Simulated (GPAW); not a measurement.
# Ge (Fd-3m) in GPAW: settings compared, part 3 of 3

GPAW 26.7.0.

## (5) One-shot levels of the hybrid HSE06, PBE

The input, run.py:

```python
import numpy as np
from ase.dft.bandgap import bandgap
from ase.io import read, write
from ase.units import GPa
from gpaw import GPAW, PW
from gpaw.hybrids import NonSelfConsistentHybridXCCalculator
from gpaw.hybrids.energy import non_self_consistent_energy

atoms = read('Ge.cif')

calc = GPAW(mode=PW(500),
            xc='PBE',
            kpts={'size': (5, 5, 5), 'gamma': True},
            occupations={'name': 'fermi-dirac', 'width': 0.05},
            nbands=13,
            convergence={'density': 1e-05, 'energy': 1e-05, 'bands': 9, 'eigenstates': 1e-07},
            maxiter=150,
            txt='gpaw.txt')
atoms.calc = calc
energy = atoms.get_potential_energy()
forces = atoms.get_forces()
stress = atoms.get_stress()
calc.write('gs.gpw')
write('result.traj', atoms)
print(f'Energy: {energy:.6f} eV')
print('Forces (eV/A):')
print(forces.round(4))
print('Stress (GPa):', (stress / GPa).round(3))
print('Fermi level:', round(calc.get_fermi_level(), 4), 'eV')
print(f'Gap: {bandgap(calc)[0]:.4f} eV, direct: {bandgap(calc, direct=True)[0]:.4f} eV')

for xc in ['HSE06', 'HSE03', 'YS-PBE0']:
    e = non_self_consistent_energy(calc, xc).sum()
    print(f'{xc} energy on these orbitals: {e:.6f} eV')
    nsc = NonSelfConsistentHybridXCCalculator.from_dft_calculation(
        calc.dft, xc, log=f'levels-{xc}.txt')
    dft_skn, hyb_skn = nsc.calculate(calc.dft.ibzwfs, 0, 9)
    np.savetxt(f'levels-{xc}.dat', hyb_skn.reshape((-1, hyb_skn.shape[-1])), fmt='%.4f')
```

The input, Ge.cif:

```cif
data_Ge
_cell_length_a 4.00068289
_cell_length_b 4.00068289
_cell_length_c 4.00068289
_cell_angle_alpha 60.00000000
_cell_angle_beta 60.00000000
_cell_angle_gamma 60.00000000
_space_group_name_H-M_alt 'P1'
_space_group_name_Hall 'P 1'
_space_group_IT_number 1
loop_
_space_group_symop_operation_xyz
'x,y,z'
loop_
_atom_site_label
_atom_site_type_symbol
_atom_site_symmetry_multiplicity
_atom_site_Wyckoff_symbol
_atom_site_fract_x
_atom_site_fract_y
_atom_site_fract_z
_atom_site_occupancy
Ge1 Ge 1 a 0.7500000000 0.7500000000 0.7500000000 1
Ge2 Ge 1 a 0.5000000000 0.5000000000 0.5000000000 1
```

Potentials or basis: GPAW PAW data sets (gpaw-data 1.2.1), pw.

On the command line:

```console
$ OMP_NUM_THREADS=1 python run.py
```

gpaw.txt:

```text
__  _  _
 | _ |_)|_||  |
 |__||  | ||/\| - 26.7.0

Input parameters:
  mode=PW(ecut=500.0),
  convergence={'density': 1e-05, 'energy': 1e-05, 'bands': 9, 'eigenstates': 1e-07},
  kpts=MonkhorstPack(size=(5, 5, 5), gamma=True),
  maxiter=150,
  nbands=13,
  occupations=Occupations(name='fermi-dirac', width=0.05),
  xc=XC(name='PBE')

Diagonalizing LCAO Hamiltonian
Converting LCAO to pw mode

             Ge
       Ge

Atoms  # Å, Bohr magnetons
|   | symbol |        x |        y |        z |    initial magnetic moments |
|---|--------|----------|----------|----------|-----------------------------|
| 0 |     Ge | 6.001024 | 3.464693 | 2.449908 | ( 0.0000,  0.0000,  0.0000) |
| 1 |     Ge | 4.000683 | 2.309795 | 1.633272 | ( 0.0000,  0.0000,  0.0000) |

Unit cell  # Å
| periodic |        x |        y |        z |  lengths |    angles |
|----------|----------|----------|----------|----------|-----------|
|      yes | 4.000683 | 0.000000 | 0.000000 | 4.000683 | 60.000000 |
|      yes | 2.000341 | 3.464693 | 0.000000 | 4.000683 | 60.000000 |
|      yes | 2.000341 | 1.154898 | 3.266544 | 4.000683 | 60.000000 |

Number of symmetries: 24
Symmetry operations  # r_c * U_cc + t_c -> r_c
|    | kind |            matrix            |
|----|------|------------------------------|
|  0 |  E   |  1, 0, 0,  0, 1, 0,  0, 0, 1 |
|  1 |  σ   |  1, 0, 0,  0, 0, 1,  0, 1, 0 |
|  2 |  σ   |  1, 0,-1,  0, 1,-1,  0, 0,-1 |
|  3 |  C3  |  1, 0,-1,  0, 0,-1,  0, 1,-1 |
|  4 |  C3  |  1,-1, 0,  0,-1, 1,  0,-1, 0 |
|  5 |  σ   |  1,-1, 0,  0,-1, 0,  0,-1, 1 |
|  6 |  σ   |  0, 1, 0,  1, 0, 0,  0, 0, 1 |
|  7 |  C3  |  0, 1, 0,  0, 0, 1,  1, 0, 0 |
|  8 |  C2  |  0, 1,-1,  1, 0,-1,  0, 0,-1 |
|  9 |  S4  |  0, 1,-1,  0, 0,-1,  1, 0,-1 |
| 10 |  C3  |  0, 0, 1,  1, 0, 0,  0, 1, 0 |
| 11 |  σ   |  0, 0, 1,  0, 1, 0,  1, 0, 0 |
| 12 |  S4  |  0, 0,-1,  1, 0,-1,  0, 1,-1 |
| 13 |  C3  |  0, 0,-1,  0, 1,-1,  1, 0,-1 |
| 14 |  S4  |  0,-1, 1,  1,-1, 0,  0,-1, 0 |
| 15 |  C2  |  0,-1, 1,  0,-1, 0,  1,-1, 0 |
| 16 |  C3  |  0,-1, 0,  1,-1, 0,  0,-1, 1 |
| 17 |  S4  |  0,-1, 0,  0,-1, 1,  1,-1, 0 |
| 18 |  S4  | -1, 1, 0, -1, 0, 1, -1, 0, 0 |
| 19 |  C3  | -1, 1, 0, -1, 0, 0, -1, 0, 1 |
| 20 |  C3  | -1, 0, 1, -1, 1, 0, -1, 0, 0 |
| 21 |  S4  | -1, 0, 1, -1, 0, 0, -1, 1, 0 |
| 22 |  σ   | -1, 0, 0, -1, 1, 0, -1, 0, 1 |
| 23 |  C2  | -1, 0, 0, -1, 0, 1, -1, 1, 0 |

BZ-sampling:
  Number of BZ points: 125
  Number of IBZ points: 10

  Monkhorst-Pack size: [5, 5, 5]
  Monkhorst-Pack shift: [0, 0, 0]

K-points  # in reciprocal-cell coordinates
|   |                                coordinates |     weight |
|---|--------------------------------------------|------------|
| 0 | (  0.00000000,   0.00000000,   0.00000000) | 0.00800000 |
| 1 | (  0.20000000,   0.20000000,   0.00000000) | 0.04800000 |
| 2 | (  0.20000000,   0.20000000,   0.20000000) | 0.06400000 |
| 3 | (  0.40000000,   0.20000000,  -0.20000000) | 0.19200000 |
| 4 | (  0.40000000,   0.20000000,   0.20000000) | 0.09600000 |
| 5 | (  0.40000000,   0.40000000,  -0.40000000) | 0.19200000 |
| 6 | (  0.40000000,   0.40000000,  -0.20000000) | 0.09600000 |
| 7 | (  0.40000000,   0.40000000,   0.00000000) | 0.04800000 |
| 8 | (  0.40000000,   0.40000000,   0.20000000) | 0.19200000 |
| 9 | (  0.40000000,   0.40000000,   0.40000000) | 0.06400000 |

Plane wave coefficients: 1167
Cutoff: 500.0 eV

Spin-components: 1 (collinear spins)
Bands:           13
Projectors:      10
Spin-degeneracy: 2
Datatype:        complex128

Parallelization:
  kpt:    1
  domain: 1
  band:   1

Density:
  Valence electrons: 8.0
  Components: 1
  Grid points: [21 21 21]
  Charge: 0.0  # |e|

Potential:
  Grid points: [21 21 21]

species:
  Ge:
    name:    Germanium
    Z:       32.0
    valence: 4
    core:    28
    charge:  0.0  # [|e|]
    compensation charges:
      type: gauss
      rc: 0.32  # [Å]
      lmax: 2
    cutoffs:
      filter: 1.77  # [Å]
      core: 3.42  # [Å]
    projectors
    | kind |    occ | energy [eV] | rcut [Å] |
    |------|--------|-------------|----------|
    |   4s |  2.000 |     -11.726 |    1.005 |
    |   4p |  2.000 |      -3.896 |    1.005 |
    |    s |        |      15.485 |    1.005 |
    |    p |        |      23.315 |    1.005 |
    |    d |        |       0.000 |    1.005 |

    Using partial waves for Ge as LCAO basis

Reference energy: -114195.275705  # eV

eigensolver:
  PPCG
  Converge bands: 9
  niter=2

density mixing:
  MSR1-Mixer
  Pratt-step length: 0.05
  Maximum mixing coefficient: 0.75
  Old densities: 10
  SVD Regularization: 0.005
  Good broyden scale: 1.0
  Trust region scale: 1.0
  Backstep threshold: 4.0
  History deletion threshold: 6.0
  Fourier metric: weight=20.0, sigma=0.015

occupation numbers:
  Fermi-Dirac:
    width: 0.0500  # eV

poisson solver:
  ecut: 4000.0  # eV

xc functional:
  name: PBE with 2 nearest neighbor stencil

convergence criteria:
- Maximum integral of absolute [dens]ity change: 1e-05 electrons / valence electron
- Maximum [total energy] change in last 3 cyles: 1e-05 eV / valence electron
- Maximum integral of absolute [eigenst]ate change: 1e-07 eV^2 / valence electron
maximum number of iterations: 150

SCF iterations
|iter     | |      energy | eigst |  dens |
|---------|-|-------------|-------|-------|
|iter:   1| |   -8.939278 | +1.29 |       |
|iter:   2| |   -8.935851 | -0.55 | -0.90 |
|iter:   3| |   -8.901616 | -1.77 | -0.92 |
|iter:   4| |   -8.901702 | -3.33 | -1.51 |
|iter:   5| |   -8.901795 | -4.98 | -2.48 |
|iter:   6| |   -8.901804 | -6.47 | -3.16 |
|iter:   7| |   -8.901805c| -7.70c| -3.75 |
|iter:   8| |   -8.901805c| -8.32c| -5.16c|

Converged in 8 steps
Energy contributions relative to reference atoms: (reference = -114195.275705)

Energy contributions:
  Kinetic:          26.213811
  Coulomb:         -23.240525
  Zero:              0.008262
  External:          0.000000
  Xc:              -11.882262
  Entropy:          -0.002182
  Spinorbit:         0.000000
  ----------------------------
  Free energy:      -8.902896
  Extrapolated:     -8.901805

dipole moment: (5.222821, 3.015397, 2.132208)  # |e|*Ang

Fermi level: 6.073
Eigenvalues  # (at kpt = [0.000, 0.000, 0.000])
| band index |      eig [eV] | occ [0-2] |
|------------|---------------|-----------|
|          0 |        -6.761 |     2.000 |
|          1 |         5.997 |     1.642 |
|          2 |         5.997 |     1.642 |
|          3 |         5.997 |     1.642 |
|          4 |         6.091 |     0.829 |
|          5 |         8.549 |     0.000 |
|          6 |         8.549 |     0.000 |
|          7 |         8.549 |     0.000 |
|          8 |        12.452 |     0.000 |
|          9 |        15.375 |     0.000 |
|         10 |        15.375 |     0.000 |
|         11 |        16.790 |     0.000 |
|         12 |        16.790 |     0.000 |

Gap: 0.093 eV
Transition (v -> c):
  (s=0, k=0, n=3, [0.00, 0.00, 0.00]) -> (s=0, k=0, n=4, [0.00, 0.00, 0.00])
No difference between direct/indirect transitions

Forces  # eV/Ang
|        x |        y |        z |
|----------|----------|----------|
|  0.00000 | -0.00000 |  0.00000 |  # Ge   0
| -0.00000 |  0.00000 | -0.00000 |  # Ge   1

Stress tensor  # eV/Ang^3
|         x |         y |         z |
|-----------|-----------|-----------|
| -0.025142 |  0.000000 | -0.000000 |
|  0.000000 | -0.025142 |  0.000000 |
| -0.000000 |  0.000000 | -0.025142 |

# Writing to gs.gpw (mode='')
```

Run time: 2.3 min. Hardware: 1 thread of Arm Neoverse V2, shared host; peak memory 0.33 GiB.

What came out:

```yaml
Free_energy: -8.9029 eV
Pressure: 4.0 GPa
Band_gap_on_the_k_mesh: 0.09 eV, direct
Band_gap_of_the_one-shot_hybrid: 0.72 eV
Direct_band_gap_of_the_one-shot_hybrid: 0.72 eV
```

Band gaps from one-shot exact exchange on these states (eV): hse06 0.72, hse03 0.72, ys_pbe0 0.05

Caveat: the k mesh is coarse; the cutoff is short for stress and forces, so pressures can be off by a GPa or more; energy and the plain gap are those of the semilocal run; the hybrids' values are one shot on its orbitals and mesh; an odd mesh through Γ misses points on the zone boundary, where band edges often lie.

## (6) Band structure, vdW-DF2, spin-orbit coupling, no magnetisation

The input, run.py:

```python
import numpy as np
from ase.dft.bandgap import bandgap
from ase.io import read, write
from gpaw import GPAW, PW
from gpaw.spinorbit import soc_eigenstates

atoms = read('POSCAR')

calc = GPAW(mode=PW(600),
            xc={'name': 'vdW-DF2', 'backend': 'libvdwxc'},
            kpts={'size': (8, 8, 8), 'gamma': True},
            occupations={'name': 'fermi-dirac', 'width': 0.05},
            nbands=11,
            convergence={'density': 1e-05, 'energy': 1e-05},
            maxiter=150,
            txt='gpaw.txt')
atoms.calc = calc
energy = atoms.get_potential_energy()
forces = atoms.get_forces()
calc.write('gs.gpw')
write('result.traj', atoms)
print(f'Energy: {energy:.6f} eV')
print('Forces (eV/A):')
print(forces.round(4))
print('Fermi level:', round(calc.get_fermi_level(), 4), 'eV')
print(f'Gap: {bandgap(calc)[0]:.4f} eV, direct: {bandgap(calc, direct=True)[0]:.4f} eV')

path = atoms.cell.bandpath('GXWKGLUWLK,UX', npoints=60, eps=1e-4)
bs_calc = calc.fixed_density(kpts=path, symmetry='off', nbands=21,
                             convergence={'bands': 'CBM+6.0', 'eigenstates': 1e-6}, txt='bands.txt')
bs = bs_calc.band_structure()
bs.write('bs.json')
print(f'Gap on the path: {bandgap(bs_calc)[0]:.4f} eV')

soc = soc_eigenstates(bs_calc, theta=90, phi=0)
np.savetxt('soc_bands.dat', soc.eigenvalues(), fmt='%.4f')
mesh = soc_eigenstates('gs.gpw', theta=90, phi=0)
np.savetxt('soc_mesh.dat', mesh.eigenvalues(), fmt='%.4f')
print('Fermi level with spin-orbit coupling:', round(mesh.fermi_level, 4), 'eV')
```

The input, POSCAR:

```
Ge
1.0
    0.0000000000      2.8289100000      2.8289100000
    2.8289100000      0.0000000000      2.8289100000
    2.8289100000      2.8289100000      0.0000000000
Ge
2
Direct
    0.7500000000      0.7500000000      0.7500000000
    0.5000000000      0.5000000000      0.5000000000
```

Potentials or basis: GPAW PAW data sets (gpaw-data 1.2.1), pw.

On the command line:

```console
$ OMP_NUM_THREADS=1 python run.py
```

gpaw.txt:

```text
__  _  _
 | _ |_)|_||  |
 |__||  | ||/\| - 26.7.0

Input parameters:
  mode=PW(ecut=600.0),
  convergence={'density': 1e-05, 'energy': 1e-05},
  kpts=MonkhorstPack(size=(8, 8, 8), gamma=True),
  maxiter=150,
  nbands=11,
  occupations=Occupations(name='fermi-dirac', width=0.05),
  xc=XC(name='vdW-DF2', backend='libvdwxc')

Diagonalizing LCAO Hamiltonian
Converting LCAO to pw mode

           Ge

       Ge

Atoms  # Å, Bohr magnetons
|   | symbol |        x |        y |        z |    initial magnetic moments |
|---|--------|----------|----------|----------|-----------------------------|
| 0 |     Ge | 4.243365 | 4.243365 | 4.243365 | ( 0.0000,  0.0000,  0.0000) |
| 1 |     Ge | 2.828910 | 2.828910 | 2.828910 | ( 0.0000,  0.0000,  0.0000) |

Unit cell  # Å
| periodic |        x |        y |        z |  lengths |    angles |
|----------|----------|----------|----------|----------|-----------|
|      yes | 0.000000 | 2.828910 | 2.828910 | 4.000683 | 60.000000 |
|      yes | 2.828910 | 0.000000 | 2.828910 | 4.000683 | 60.000000 |
|      yes | 2.828910 | 2.828910 | 0.000000 | 4.000683 | 60.000000 |

[... 147 lines left out ...]
|iter:   6| | -141.569074 | -5.90 | -3.07 |
|iter:   7| | -141.569076c| -6.78 | -3.67 |
|iter:   8| | -141.569076c| -8.77c| -4.54 |
|iter:   9| | -141.569076c| -8.20c| -5.14c|

Converged in 9 steps
Energy contributions relative to reference atoms: (reference = -114195.275705)

Energy contributions:
  Kinetic:          38.526303
  Coulomb:         -34.546041
  Zero:             -0.107073
  External:          0.000000
  Xc:             -145.441897
  Entropy:          -0.000733
  Spinorbit:         0.000000
  ----------------------------
  Free energy:    -141.569442
  Extrapolated:   -141.569076

dipole moment: (3.629119, 3.629119, 3.629119)  # |e|*Ang

Fermi level: 6.087
Eigenvalues  # (at kpt = [0.000, 0.000, 0.000])
| band index |      eig [eV] | occ [0-2] |
|------------|---------------|-----------|
|          0 |        -6.715 |     2.000 |
|          1 |         5.872 |     1.973 |
|          2 |         6.076 |     1.108 |
|          3 |         6.076 |     1.108 |
|          4 |         6.076 |     1.108 |
|          5 |         8.680 |     0.000 |
|          6 |         8.680 |     0.000 |
|          7 |         8.680 |     0.000 |
|          8 |        12.657 |     0.000 |
|          9 |        15.691 |     0.000 |
|         10 |        15.692 |     0.000 |

No gap
No difference between direct/indirect transitions

Forces  # eV/Ang
|        x |        y |        z |
|----------|----------|----------|
|  0.00000 |  0.00000 |  0.00000 |  # Ge   0
| -0.00000 | -0.00000 | -0.00000 |  # Ge   1

# Writing to gs.gpw (mode='')
```

stdout:

```text
Energy: -141.569076 eV
Forces (eV/A):
[[ 0.  0.  0.]
 [-0. -0. -0.]]
Fermi level: 6.0871 eV
Gap: 0.0000 eV, direct: 0.0000 eV
Gap on the path: 0.0000 eV
Fermi level with spin-orbit coupling: 6.1154 eV
```

bands.txt:

```text
Diagonalizing LCAO Hamiltonian
Converting LCAO to pw mode
convergence criteria:
- Maximum integral of absolute [eigenst]ate change: 1e-06 eV^2 / valence electron
maximum number of iterations: 150

SCF iterations
|iter     | |      energy | eigst |  dens |
[... 65 lines left out ...]
         [0.42857143, 0.42857143, 0.64285714],
         [0.41071429, 0.41071429, 0.67857143],
         [0.39285714, 0.39285714, 0.71428571],
         [0.375     , 0.375     , 0.75      ],
         [0.625     , 0.25      , 0.625     ],
         [0.59375   , 0.1875    , 0.59375   ],
         [0.5625    , 0.125     , 0.5625    ],
         [0.53125   , 0.0625    , 0.53125   ],
         [0.5       , 0.        , 0.5       ]])),
  maxiter=150,
  nbands=21,
  occupations=Occupations(name='fermi-dirac', width=0.05),
  symmetry=Symmetry(point_group=False, time_reversal=False),
  xc=XC(name='vdW-DF2', backend='libvdwxc')
```

Run time: 20 s. Hardware: 1 thread of Arm Neoverse V2, shared host; peak memory 0.25 GiB.

Results:

| Quantity | Value |
| --- | --- |
| Free energy | -141.5694 eV |
| Band gap along the path | none (metal or under the smearing width) |

Levels at the corners of the path, in eV from the Fermi level:
| point | band 5 | band 6 | band 7 | band 8 | band 9 | band 10 | band 11 | band 12 |
| --- | --- | --- | --- | --- | --- | --- | --- | --- |
| Γ | -0.24 | -0.24 | 0.07 | 0.07 | 0.07 | 0.07 | 2.41 | 2.41 |
| X | -3.06 | -3.06 | -3.06 | -3.06 | 0.81 | 0.81 | 0.81 | 0.81 |
| W | -3.91 | -3.91 | -3.83 | -3.83 | 4.20 | 4.20 | 4.35 | 4.35 |
| K | -4.29 | -4.29 | -2.63 | -2.63 | 1.20 | 1.20 | 4.10 | 4.10 |
| Γ | -0.24 | -0.24 | 0.07 | 0.07 | 0.07 | 0.07 | 2.41 | 2.41 |
| L | -1.53 | -1.53 | -1.33 | -1.33 | 0.09 | 0.09 | 3.75 | 3.75 |
| U | -4.29 | -4.29 | -2.63 | -2.63 | 1.20 | 1.20 | 4.10 | 4.10 |
| W | -3.91 | -3.91 | -3.83 | -3.83 | 4.20 | 4.20 | 4.35 | 4.35 |
| L | -1.53 | -1.53 | -1.33 | -1.33 | 0.09 | 0.09 | 3.75 | 3.75 |
| K | -4.29 | -4.29 | -2.63 | -2.63 | 1.20 | 1.20 | 4.10 | 4.10 |
| U | -4.29 | -4.29 | -2.63 | -2.63 | 1.20 | 1.20 | 4.10 | 4.10 |
| X | -3.06 | -3.06 | -3.06 | -3.06 | 0.81 | 0.81 | 0.81 | 0.81 |

Caveat: spin-orbit coupling was added after a scalar SCF, so levels and gaps hold it while energy, forces, pressure and moments don't; this program's spin-orbit splittings come out too wide for heavy elements; the PAW data sets were made with another functional, which shifts forces and pressure a little; this crystal is a semiconductor, whose small gap the functional closes, so the metal is an error of the method.

## (7) The runs side by side

```csv
task,level,spin,k mesh,cutoff (eV),band path,band points,spin axis theta (degrees),spin axis phi (degrees),hybrids on these orbitals,gap on the mesh (eV),pressure (GPa)
band structure,r2SCAN,"SOC, no magnetisation",8 × 8 × 8,600,"GXWKGLUWLK,UX",100,0,0,-,0.36,0.7
equation of state,r2SCAN+D4,off,8 × 8 × 8,600,-,-,-,-,-,-,-
equation of state,optPBE-vdW,off,8 × 8 × 8,600,-,-,-,-,-,-,-
one-shot levels of the hybrid HSE06,PBE,off,5 × 5 × 5,500,-,-,-,-,"["HSE06", "HSE03", "YS-PBE0"]",0.09,4.0
band structure,vdW-DF2,"SOC, no magnetisation",8 × 8 × 8,600,"GXWKGLUWLK,UX",60,90,0,-,-,-
```

Alike in all rows: potentials or basis GPAW PAW data sets (gpaw-data 1.2.1), pw; cell as given; smearing fermi-dirac 0.05 eV.

Caveats: the PAW data sets were made with another functional, which shifts forces and pressure a little (some runs); spin-orbit coupling was added after a scalar SCF, so levels and gaps hold it while energy, forces, pressure and moments don't (some runs); this program's spin-orbit splittings come out too wide for heavy elements (some runs); the cutoff is short for stress and forces, so pressures can be off by a GPa or more (some runs); energy and the plain gap are those of the semilocal run (some runs).

Absolute energies hang on the potentials; compare differences alone.

## (8) Comparison with measurements

Step 2. Against the measured gap of Ge, 0.807 eV (direct; 300 K; “Electronic and optical properties of SixGe1-x-ySny alloys lattice-matched to Ge”, 2021, arxiv:2109.02782), the calculated 0.36 eV is off by -0.45 eV. 3 values of this kind are on record (0.666 to 0.807 eV); this one was drawn at random among those near their median. The value is that of r2SCAN, without temperature or zero-point motion.

Step 5. The gap isn't set beside the measured one, since this odd mesh misses points on the zone boundary.

Step 6. Against the measured gap of Ge, 0.807 eV (direct; 300 K; “Electronic and optical properties of SixGe1-x-ySny alloys lattice-matched to Ge”, 2021, arxiv:2109.02782), the calculated 0.00 eV is off by -0.81 eV. 3 values of this kind are on record (0.666 to 0.807 eV); this one was drawn at random among those near their median. The value is that of vdW-DF2, without temperature or zero-point motion.
